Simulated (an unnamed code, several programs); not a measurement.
A 6-atom cell of KOH (P2_1) from a materials database, relaxed with r2SCAN in the unnamed code (plane waves, PAW): it is monoclinic, P2_1 (No. 4); conventional cell a = 3.922 Å, b = 3.965 Å, c = 5.591 Å, β = 110.4°, 13.58 Å³ an atom. K has 5 O at 2.67–2.87 Å and 4 H at 2.67–2.73 Å; H has 1 O at 0.97 Å and 4 K at 2.67–2.73 Å; O has 1 H at 0.97 Å and 5 K at 2.67–2.87 Å. The cell was then scaled with its shape and fractional coordinates held, which makes it stiffer than a relaxed compression. No spin polarisation and no zero-point or thermal motion.

```csv
V (Å³/atom),E (meV/atom)
12.766,8.87
13.174,2.11
13.581,0.00
14.396,7.18
```

Q: Pass a cubic E = c₀ + c₁u + c₂u² + c₃u³, with u = V − 13.479 Å³, through these points.

A: c₀ = 0.13, c₁ = -2.524, c₂ = 12.554, c₃ = -1.5440 (meV and Å³).

Q: Where is the minimum, and what bulk modulus follows?

A: dE/du = 0 at u = +0.102, so V₀ = 13.58 Å³. B = V₀ d²E/dV² = 13.58 × (2c₂ + 6c₃u) = 13.58 × 24.159 = 328 meV/Å³, and 1 meV/Å³ is 0.16022 GPa: 53 GPa. A third-order Birch-Murnaghan fit to all five points gives 13.58 Å³ and 52 GPa.

Q: Predict the energy and the pressure at the withheld volume, 13.989 Å³.

A: With u = +0.510: E ≈ 1.90 meV and P = −dE/dV ≈ -1.45 GPa. The run gives 1.88 meV and, from its stress, -1.45 GPa.

Run times: 5 of the runs behind this (r2SCAN single point; inputs of 6 atoms) took 9 to 9.8 s of wall time each (median 9.6 s), on 2 threads of Arm Neoverse V2. Launch command: `dft run input.yaml --threads 2 --pin off --max-ram 3686MiB --backend cpu --events-out ev --progress --plain --runs-dir out`. The hosts were shared, and the unnamed code was a development build.
